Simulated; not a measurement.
BePd:

```xyz
2
Lattice="2.8130 0.0000 0.0000 0.0000 2.8130 0.0000 0.0000 0.0000 2.8130" Properties=species:S:1:pos:R:3 pbc="T T T"
Pd    1.4065    1.4065    1.4065
Be    0.0000    0.0000    0.0000
```

- Program: an electronic-structure code
- Task: relaxation of cell and atoms
- Functional: PBE
- Dispersion: D3(BJ)
- Potentials or basis: built-in PAW
- Cutoff: 420 eV (not typed: the program's choice for these potentials)
- k mesh: 9 × 9 × 9
- Occupations: fermi-dirac, width 0.05 eV
- Spin: no spin polarisation

At the start: volume 11.13 Å³/atom.

**Question.** Where does the relaxation end?

**Answer.** It ends after 4 steps and the volume is 10.84 Å³/atom (-2.6 %); space group Pm-3m (No. 221, to 0.05 Å).

Step by step:
```csv
step,energy change (eV),largest force (eV/Å),volume (Å³)
1,0.0000,0.0000,22.26
2,-0.0087,0.0000,21.58
3,-0.0090,0.0000,21.69
4,-0.0088,0.0000,21.69
```

Final structure:
```
Pd Be
1.0
     2.78881    0.00000    0.00000
     0.00000    2.78881    0.00000
     0.00000    0.00000    2.78881
Pd Be
1 1
Cartesian
  1.3944 1.3944 1.3944
  0.0000 0.0000 0.0000
```

Caveat: the plane-wave basis is chosen anew once the cell has moved, so the energies of steps on either side of that aren't comparable; pairwise dispersion overbinds metals, which lowers pressure and volume.

The PBE+D3(BJ) cell relaxation behind this (2 atoms in its input) took 2.1 s on 2 threads of Arm Neoverse V1, with a peak memory of 0.28 GiB. Launch command: `dft run input.yaml --threads 2 --pin off --max-ram 5632MiB --backend cpu --events-out ev --progress --plain --runs-dir out`. The host was shared, so the time is rough. The program was a development build.
